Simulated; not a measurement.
# MgPd: enthalpy against pressure

MgPd, Pm-3m, a = 3.186 Å. The structure is a Materials Project entry; whether it is the stable form wasn't checked. The program: PBE, PAW, 420 eV, Γ-centred 14×14×14 mesh on 2 atoms, Gaussian smearing 0.10 eV; no spin polarisation. Cell and atoms are relaxed at each pressure, and no other structure is tried, so the rows at high pressure may lie past a change of phase. y is the enthalpy over the state at zero pressure; there V0 = 16.172 Å³/atom. The pressures are the targets, met within 0.07 GPa.

| P (GPa) | y (eV/atom) |
| --- | --- |
| -1.0 | -0.1014 |
| 0.0 | 0.0000 |
| 1.0 | 0.1003 |
| 4.0 | 0.3954 |
| 12.0 | ? |
| 25.0 | 2.2859 |
| 50.0 | 4.2882 |
| 90.0 | 7.1677 |

Fit y = c1 P + c2 P² + c3 P³ to the other rows, say what c1 and c2 mean, and predict the missing value.

Least squares on the rows shown. y = 0.098840 P − 0.00032262 P² + 1.2145×10⁻⁶ P³. Since dH/dP = V, c1 is V0: 0.098840 eV/GPa × 160.2 = 15.834 Å³ against 16.172; c2 = −V0/(2B0) gives B0 = 153 GPa, where a Birch–Murnaghan fit to the volumes of the same runs (not shown) gives 93 GPa: a cubic over this range folds the higher terms into c2. Above P = −c2/(3 c3) = 89 GPa the cubic's slope, the volume, would rise with pressure, so the form fails there. At P = 12.0 the fit asked for gives 1.1417 eV/atom. The run gave 1.1467 eV/atom, so the fit is 0.0050 eV/atom too low, within twice the rms miss on the fitted rows (0.0026 eV/atom).

Cost: 8 of the runs behind this (inputs of 2 atoms) took 5.2 to 16 s of wall time each (median 8.6 s), on one thread of Arm Neoverse V1 (where recorded). Of these: PBE cell relaxation, 16 s. Launch command of the longest: `dft run input.yaml --threads 1 --pin off --max-ram 2560MiB --backend cpu --events-out ev --progress --plain --runs-dir out`. Some hosts were shared, so the times are rough. The program was a development build.
